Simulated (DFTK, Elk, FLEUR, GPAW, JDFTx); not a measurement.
Equation of state of TaN under PBEsol

Symmetry: Fm-3m, No. 225, cubic system. The conventional cell has a = 4.423 Å, b = 4.423 Å, c = 4.423 Å, α = 90.00°, β = 90.00°, γ = 90.00°. Ta (site symmetry m-3m) is surrounded by 6 N at 2.21 Å. N (site symmetry m-3m) is surrounded by 6 Ta at 2.21 Å.

The cell comes from a database or a generator and needn't be the stable form of this composition.

The cell was scaled at fixed shape and fractions and run with FLEUR, all-electron, FLAPW; PBEsol, k mesh 10 × 10 × 10 on the cell of 2 atoms, fermi-dirac occupations of 0.05 eV, no spin polarisation, no spin-orbit coupling. Energies are those that the program minimises, any entropy of the smearing included. For a metal such a mesh isn't converged to the digits shown.

```tsv
V (Å³/atom)	energy over the lowest row (meV/atom)
10.1645	9.65
10.3807	0.00
10.5970	?
10.8133	10.94
11.0295	29.26
11.2458	54.89
11.4621	87.39
```

**Question.** Fit the third-order Birch-Murnaghan form, give V0, B0 and B′, and predict the energy left open.

**Answer.** With y = (V0/V)^(2/3), E = E0 + (9 V0 B0/16) [(y - 1)³ B′ + (y - 1)² (6 - 4y)]. Least squares through the rows shown give V0 = 10.4706 Å³/atom, E0 = -0.82 meV, B0 = 354.6 GPa (1 eV/Å³ = 160.218 GPa) and B′ = 4.44, with a largest miss of 0.08 meV, so B0 and B′ are loose. At V = 10.5970 the form with these constants gives 0.83 meV; the run gave 0.81 meV an atom. Other set-ups at this level, from all their volumes (Å³/atom, GPa): DFTK, PseudoDojo SR PBEsol 0.4.1 standard (PBEsol): V0 10.455, B0 355.4; Elk, all-electron APW+lo, large basis: V0 10.468, B0 353.9; GPAW, PAW data sets generated for this functional: V0 10.479, B0 356.5; JDFTx, PseudoDojo-SR-PBEsol-0.4.1-standard with smoothed tails: V0 10.455, B0 355.4.

Wall time of the runs with 2 atoms in the input, where recorded: PBEsol equation of state in GPAW, 2.2 min on one thread of Arm Neoverse V2. The hosts were shared, so the times are rough.
